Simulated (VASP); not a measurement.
A run of VASP 6.6.1 is set up as follows.

Contents of INCAR:

```
SYSTEM = Nb3Si
  PREC = Accurate
  ENCUT = 520
  EDIFF = 1E-6
  ISMEAR = 1
  SIGMA = 0.1
  LREAL = .False.
  LASPH = .True.
  NELM = 100
  ALGO = Fast
  ISIF = 2
  LWAVE = .False.
  LCHARG = .False.
  GGA = PS
  NBANDS = 30
```

File KPOINTS:

```
regular mesh
0
Gamma
  7 7 7
  0 0 0
```

POSCAR

```
Nb3Si
1.0
    4.2200000000      0.0000000000      0.0000000000
    0.0000000000      4.2200000000      0.0000000000
    0.0000000000      0.0000000000      4.2200000000
Nb Si
3 1
Direct
    0.0000000000      0.5000000000      0.5000000000
    0.5000000000      0.0000000000      0.5000000000
    0.5000000000      0.5000000000      0.0000000000
    0.0000000000      0.0000000000      0.0000000000
```

Potentials or basis: VASP PAW PBE potentials, release 64 (Nb_sv, Si).

Launch:

```sh
$ cat potpaw_PBE.64/Nb_sv/POTCAR potpaw_PBE.64/Si/POTCAR > POTCAR
$ mpirun -np 1 vasp_std > vasp.out
```

(1) What does it give for the band gap on the k mesh?

(2) What does it give for the pressure?

Results:

(1) none (metal or under the smearing width).

(2) -20.4 GPa.

Caveat: so large a pressure means that the cell lies far from this level's equilibrium, or that cutoff or potentials fall short; the potentials were made for another functional, which shifts forces and pressure.

Cost: the PBEsol single point behind this (4 atoms in its input) took 59 s on one MPI rank of Intel Xeon Platinum 8488C (Sapphire Rapids). The host was shared with other jobs, which can slow a run.
